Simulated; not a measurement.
Runs of the program on TaC. The structure is cubic, space group Fm-3m (No. 225). Conventional cell: a = 4.446 Å, b = 4.446 Å, c = 4.446 Å, α = 90.00°, β = 90.00°, γ = 90.00°. Ta (site symmetry m-3m) has 6 C at 2.22 Å as nearest neighbours. C (site symmetry m-3m) has 6 Ta at 2.22 Å as nearest neighbours.

```tsv
task	level	k mesh	points for each segment of the path	mesh quality	gap on the mesh (eV)	pressure (GPa)	V0 of scaled cells (Å³/atom)	B0 (GPa)
band structure	HSE06	8 × 8 × 8	4	not flagged	none	0.7	-	-
equation of state	HSE06	6 × 6 × 6	-	coarse	-	-	11.00	350
single point	PBE0	8 × 8 × 8	-	not flagged	none	0.7	-	-
equation of state	PBE0	6 × 6 × 6	-	coarse	-	-	11.00	(a)
```

Alike in all rows: potentials or basis built-in PAW; no spin polarisation; cell as given; cutoff (eV) 420; smearing fermi-dirac 0.05 eV.

**Question.** Estimate the missing entries.

**Answer.** (a) 351.

Caveats: some runs use coarse meshes; the PAW data sets come from PBE, with cores solved anew for the run's functional, which leaves a small shift of forces and pressure (some runs); the thresholds are loose for stress (some runs); the PAW data sets were made with another functional, which shifts forces and pressure a little (some runs); spin-orbit coupling is left out, which moves the levels of the heavy elements (some runs).

A k mesh can miss the band edges, and the runs leave out spin-orbit coupling on Ta.

A gap of «none» marks a metal or a gap under the smearing width.

Wall-clock times with 2 atoms in the input: PBE0 single point, 38 s on one NVIDIA H100 GPU, with 2 threads; HSE06 band structure, 53 s on one NVIDIA H100 GPU, with 2 threads; PBE0 equation of state, 59 s on 2 threads; HSE06 equation of state, 98 s on 2 threads. They ran on 2 threads of AMD EPYC 7R13 (Zen 3), plus one NVIDIA H100 GPU for 2 of the runs. Each time covers all that its run computed. The hosts were shared, and the program was a development build.
